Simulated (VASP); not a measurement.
## MnGe under changes of volume

One of the cells (13.450 Å³/atom); the others are scaled copies at fixed shape and fractional positions:

```
Ge Mn
1.0
     4.75630    0.00000    0.00000
     0.00000    4.75630    0.00000
     0.00000    0.00000    4.75630
Ge Mn
4 4
Direct
  0.15764 0.15764 0.15764
  0.65764 0.34236 0.84236
  0.84236 0.65764 0.34236
  0.34236 0.84236 0.65764
  0.86289 0.86289 0.86289
  0.36289 0.63711 0.13711
  0.13711 0.36289 0.63711
  0.63711 0.13711 0.36289
```

The cell is a database's computed one.

```yaml
Program: VASP 6.6.1
Functional: PBE
Potentials_or_basis: VASP PAW PBE potentials, release 64 (Ge_d, Mn_pv)
Cutoff: 520 eV
k_mesh: 6 × 6 × 6
Occupations: fermi-dirac, width 0.05 eV
Spin: collinear spin, ferromagnetic start
Starting_moments: "[0.0, 0.0, 0.0, 0.0, 4.0, 4.0, 4.0, 4.0] μB"
```

```csv
volume (Å³/atom),energy over the lowest point (meV/atom),pressure (GPa),moment (μB per cell),largest force (eV/Å)
12.395,45.80,13.6,6.90,0.167
12.659,?,?,?,?
12.922,11.15,6.4,7.62,0.115
13.450,0.00,0.1,7.93,0.072
13.714,1.94,-2.6,8.04,0.093
13.977,8.28,-5.0,8.14,0.137
```

Q: What does the run at 12.659 Å³/atom give?

A: Energy over the lowest point 25.28 meV/atom; pressure 10.0 GPa; moment 7.37 μB per cell; largest force 0.135 eV/Å.

Worked out: A Birch-Murnaghan fit of order 3 (a polynomial in V^(-2/3)) to the other rows has its minimum at 13.47 Å³/atom with B0 = V·E''(V) = 149 GPa and B' = 3.9 at fixed shape and positions, which overstates the stiffness. It gives 25.22 meV/atom at 12.659 Å³/atom, against the run's 25.28, and -dE/dV = 10.5 GPa, against 10.0. A parabola through the other rows of the moment, of slope 1.23 μB per Å³/atom there, gives 7.28 μB, against the run's 7.37.

Energies are extrapolated to zero smearing.

Timing: 6 timed runs behind this (PBE equation of state; inputs of 8 atoms) took 3 to 5.1 min of wall time each (median 4.4 min), on one MPI rank of Intel Xeon 6975P-C (Granite Rapids). Launch command: `mpirun -np 1 vasp_std > vasp.out`. The hosts were shared, so the times are rough.
